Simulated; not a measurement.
## O on an N site in LaNiBN, calculated

Level of theory: PBEsol, no spin polarisation, scalar-relativistic; plane waves to 420 eV (PAW set soft_2), k-mesh 4×4×3 shifted by half a step.

The relaxed host crystal (no gap at this level of theory):

```
La Ni B N
1.0
     3.71346    0.00000    0.00000
     0.00000    3.71346    0.00000
     0.00000    0.00000    7.33036
La Ni B N
2 2 2 2
Direct
  0.50000 0.00000 0.17698
  0.00000 0.50000 0.82302
  0.00000 0.00000 0.50000
  0.50000 0.50000 0.50000
  0.00000 0.50000 0.36189
  0.50000 0.00000 0.63811
  0.00000 0.50000 0.16447
  0.50000 0.00000 0.83553
```

Supercell of 16 atoms, rows of the matrix [[1,-1,0],[1,1,0],[0,0,1]] times the cell vectors; O on an N site at (0.000, 0.500, 0.164) in fractions of the cell above. Atoms are relaxed at the host's cell, from a start shaken by 0.03 Å near the defect. The cell loses 1 of its 4 N, so this is a heavily doped crystal.

Task: How does the lattice relax around the defect?

Result: Distances from the O atom (Å), by shell of the perfect crystal:

| shell | perfect crystal | relaxed, charge 0 |
| --- | --- | --- |
| 1 B | 1.45 | 1.48 |
| 1 La | 2.50 | 2.55 |

```tsv
charge	gap of the cell on the mesh (eV)
0	0.00
```

Formation energy of the neutral defect: -2.12 eV, taking atoms from and to the elements' standard states (no corrections for gases), so it belongs to those chemical potentials alone.

A negative value doesn't mean that the atoms enter by themselves: with the elements as reservoirs, compounds of them would form first.

Relaxed cell at charge 0:

```
LaNiBN O_N charge 0
1.0
     3.7135   -3.7135    0.0000
     3.7135    3.7135    0.0000
     0.0000    0.0000    7.3304
La Ni B O N
4 4 4 1 3
Direct
  0.2504 0.2505 0.1779
  0.7504 0.7505 0.1779
  0.2504 0.7505 0.8225
  0.7504 0.2505 0.8175
  0.5010 0.4999 0.4986
  0.9998 0.0011 0.4986
  0.9998 0.4999 0.4986
  0.5010 0.0011 0.4986
  0.7504 0.2505 0.3666
  0.2504 0.7505 0.3573
  0.7504 0.7505 0.6425
  0.2504 0.2505 0.6425
  0.7504 0.2505 0.1648
  0.2504 0.7505 0.1599
  0.2504 0.2505 0.8401
  0.7504 0.7505 0.8401
```

Caveats: small supercell, so energies and levels can be off by tenths of an eV; one random start near the defect, so other minima are possible.

Wall time of the runs, where recorded: PBEsol single point (16 atoms), 1.2 s; PBEsol cell relaxation (2 runs, 8 atoms), 13 to 17 s each; PBEsol relaxation (16 atoms), 35 s. They ran on 8 threads of Intel Xeon 6975P-C (Granite Rapids). Launch command: `dft run input.yaml --threads 8 --pin off --max-ram 14336MiB --backend cpu --events-out ev --progress --plain --runs-dir out`. The times give a sense of scale, and aren't a controlled comparison. The machines were shared, and the program was a development build.
